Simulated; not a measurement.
**Debugging a calculation of BRh**

Intended: BRh, PBE, plane waves and PAW. The input:

```yaml
crystal:
  lattice:
    - [3.3770702812, 0.0, 0.0]
    - [-1.6885351406, 2.9246286539, 0.0]
    - [0.0, 0.0, 4.09568486]
  atoms:
    - { symbol: B, position: [0.3333333333, 0.6666666667, 0.25] }
    - { symbol: B, position: [0.0, 0.0, 0.5] }
    - { symbol: Rh, position: [0.6666666667, 0.3333333333, 0.75] }
    - { symbol: Rh, position: [0.0, 0.0, 0.0] }
basis:
  ecutwfc: 420
kpoints:
  mp_grid: { grid: [15, 15, 10] }
hamiltonian:
  xc: pbe
scf:
  occupations: { method: gaussian, width: 0.1 }
output:
  forces: true
  stress: true
  eigenvalues: true
```

From the log (HF is the Harris–Foulkes energy, dr2 the density residual in eV):

```text
Pseudopotential: B, paw, valence charge 3, recommended cutoff 420 eV (normal)
Pseudopotential: Rh, paw, valence charge 17, recommended cutoff 420 eV (normal)
Crystal: 4 atoms, lattice volume = 40.452 Å³
Basis set: ecut = 420 eV, 793 PW (Γ), exchange–correlation on 48×48×60 points (8 copies of the dense FFT grid, shifted against one another)
Bands: 24, of which v1, the nominal top of the filled ones, is band 20 counted from 1 (19 counted from 0)
Symmetry: 6 space group operations
Space group: P3m1 (ITA 156), of the structure as read, at distance tolerance 3.4e-5 Å
k-points: 238 of 2250 (time reversal used)
Initial density: superposition of atomic densities, corrected by the library's trained network
SCF iter   1: HF=-13113.105643 eV  Δρ=1.20e-2  dr2=3.60e-2
SCF iter   2: HF=-13113.100415 eV  Δρ=6.34e-3  dr2=1.02e-2
SCF iter   3: HF=-13113.097563 eV  Δρ=8.03e-4  dr2=1.60e-4
SCF iter   4: HF=-13113.097558 eV  Δρ=1.70e-4  dr2=1.09e-5
SCF iter   5: HF=-13113.097573 eV  Δρ=7.87e-5  dr2=2.08e-6
SCF iter   6: HF=-13113.097573 eV  Δρ=2.89e-5  dr2=2.71e-7
SCF iter   7: F=-13113.097573 eV  HF=-13113.097573 eV  Δρ=1.13e-5  dr2=4.37e-8
SCF 1 converged in 7 iterations: F = -13113.097573 eV  dr2 = 4.37e-8
SCF converged after 7 iterations
Free energy (F): -13113.097573 eV
E sigma→0 (E₀):  -13113.094584 eV
Entropy (-TS):   -0.005977 eV (-1.494 meV/atom)
Fermi energy:    19.135279 eV
--- Forces (eV/Å), atoms counted from 1 ---
  atom   1  B      0.00000000     0.00000000     1.45147045
  atom   2  B     -0.00000000    -0.00000000    -1.99791396
  atom   3  Rh    -0.00000000    -0.00000000    -8.44097551
  atom   4  Rh     0.00000000     0.00000000     8.98730710
--- Stress (GPa, compression-positive) ---
       61.502240      -0.000000       0.000000
       -0.000000      61.502240       0.000000
        0.000000       0.000000      57.804378
  P = ⅓ Tr σ = 60.2696 GPa (602.696 kbar)
```

Problem. Which fault does the input hold?
A. A Hubbard U on a species that isn't in the cell
B. A cutoff far under the potentials' need
C. Spin-orbit coupling without non-collinear spin
D. An SCF threshold too tight for the iterations allowed
E. Two atoms' positions swapped

Solution. E. Two unlike atoms sit on each other's sites. The cure is the atoms on their own sites.

Fix:

```diff
 crystal:
   atoms:
-    - { symbol: B, position: [0.3333333333, 0.6666666667, 0.25] }
+    - { symbol: B, position: [0.0, 0.0, 0.0] }
-    - { symbol: Rh, position: [0.0, 0.0, 0.0] }
+    - { symbol: Rh, position: [0.33333333, 0.66666667, 0.25] }
```

With the mended input the run converges and gives a pressure of 3.36 GPa, no gap. The faulty run's energy lay 1.52 eV per atom higher.

Run times: of two timed runs behind this (PBE single point; inputs of 4 atoms), the shorter took 2.2 s of wall time and the longer 4.8 s, on 2 threads (processor not recorded). The program was a development build.
